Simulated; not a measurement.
Single points with PBE, PAW, spin-restricted, at the geometries given.

Question: Rank them by the largest positive Bader charge, smallest first.
A.
Ba2YRuO6 (420 eV, 7×7×7 mesh on the cell that ran, as a rule the primitive one, fermi-dirac 0.1 eV)
```
O Ba Y Ru
1.0
     0.00000    4.16466    4.16466
     4.16466    0.00000    4.16466
     4.16466    4.16466    0.00000
O Ba Y Ru
6 2 1 1
Direct
  0.73430 0.26570 0.26570
  0.26570 0.73430 0.26570
  0.26570 0.73430 0.73430
  0.73430 0.26570 0.73430
  0.26570 0.26570 0.73430
  0.73430 0.73430 0.26570
  0.25000 0.25000 0.25000
  0.75000 0.75000 0.75000
  0.00000 0.00000 0.00000
  0.50000 0.50000 0.50000
```
B.
AlBW (420 eV, 8×8×8 mesh on the cell that ran, as a rule the primitive one, fermi-dirac 0.1 eV)
```
W Al B
1.0
     3.19278    0.00000    0.00000
     1.59639   -6.93380    0.00000
     0.00000    0.00000   -3.09346
W Al B
2 2 2
Direct
  0.91002 0.17996 0.75000
  0.08998 0.82004 0.25000
  0.30058 0.39884 0.25000
  0.69942 0.60116 0.75000
  0.46450 0.07100 0.25000
  0.53550 0.92900 0.75000
```
C.
F (420 eV, 9×9×4 mesh on the cell that ran, as a rule the primitive one, fermi-dirac 0.0861 eV)
Space group C2/m (No. 12). a = 5.559 Å, b = 3.315 Å, c = 7.362 Å, α = 90.00°, β = 102.17°, γ = 90.00°
```
atom  site  symmetry       x       y       z
   F    4i         m  0.0504  0.0000  0.0996
   F    4i         m  0.5050  0.0000  0.6000
```

Answer: C (+0.00 e), B (+1.36 e), A (+2.09 e).

Origins: AlBW, a database entry at a rescaled volume; Ba2YRuO6, a database entry at a rescaled volume; F, a database entry at a rescaled volume. Caveats for one or more cells: many states at the Fermi level without spin polarisation, so a magnetic state may lie lower; correlation that this level lacks may open a gap in such a compound.

Run times: 3 timed runs behind this (inputs of 4 to 10 atoms) took 33 s to 1.9 min of wall time each, on one thread (processor not recorded). The program was a development build.
